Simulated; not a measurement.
Runs of the program on HfPd. The structure is cubic, space group Pm-3m (No. 221). Conventional cell: a = 3.306 Å, b = 3.306 Å, c = 3.306 Å, α = 90.00°, β = 90.00°, γ = 90.00°. Around Hf (site symmetry m-3m) lie 8 Pd at 2.86 Å. Around Pd (site symmetry m-3m) lie 8 Hf at 2.86 Å. The cell comes from a database or a generator and needn't be the stable form of this composition.

| task | level | spin | cell | k mesh | smearing | points for each segment of the path | gap on the mesh (eV) | pressure (GPa) |
| --- | --- | --- | --- | --- | --- | --- | --- | --- |
| relaxation of cell and atoms | PBE | off | relaxed | 8 × 8 × 8 | fermi-dirac 0.05 eV | - | - | 0.0 |
| single point | PBE | off | as given | 8 × 8 × 8 | gaussian 0.011 eV | - | none | 3.9 |
| band structure | PBE | SOC, no magnetisation | as given | 6 × 6 × 6 | fermi-dirac 0.05 eV | 14 | none | 3.4 |
| band structure | LDA | off | as given | 8 × 8 × 8 | fermi-dirac 0.05 eV | 14 | none | (a) |
| band structure | PBE | off | as given | 8 × 8 × 8 | fermi-dirac 0.05 eV | 14 | none | 3.9 |

Alike in all rows: potentials or basis built-in PAW; cutoff (eV) 420.

Q: Estimate the missing entries.

A: (a) -7.3.

Caveats: spin-orbit coupling is left out, which moves the levels of the heavy elements (some runs); the plane-wave basis is chosen anew once the cell has moved, so the energies of steps on either side of that aren't comparable (some runs); the PAW data sets come from PBE, with cores solved anew for the run's functional, which leaves a small shift of forces and pressure (some runs).

A k mesh can miss the band edges, and rows without SOC leave out spin-orbit coupling on Hf, Pd.

A gap of «none» marks a metal or a gap under the smearing width.

Wall time of the runs with 2 atoms in the input: PBE single point, 0.94 s; PBE band structure, 1.4 s; LDA band structure, 2.1 s; PBE cell relaxation, 3.8 s; PBE band structure with spin-orbit coupling, 8.1 s. They ran on 2 threads of Intel Xeon Platinum 8488C (Sapphire Rapids). Launch command: `dft run input.yaml --threads 2 --pin off --max-ram 5632MiB --backend cpu --events-out ev --progress --plain --runs-dir out`. Each time covers all that its run computed. The hosts were shared with other jobs. The program was a development build.
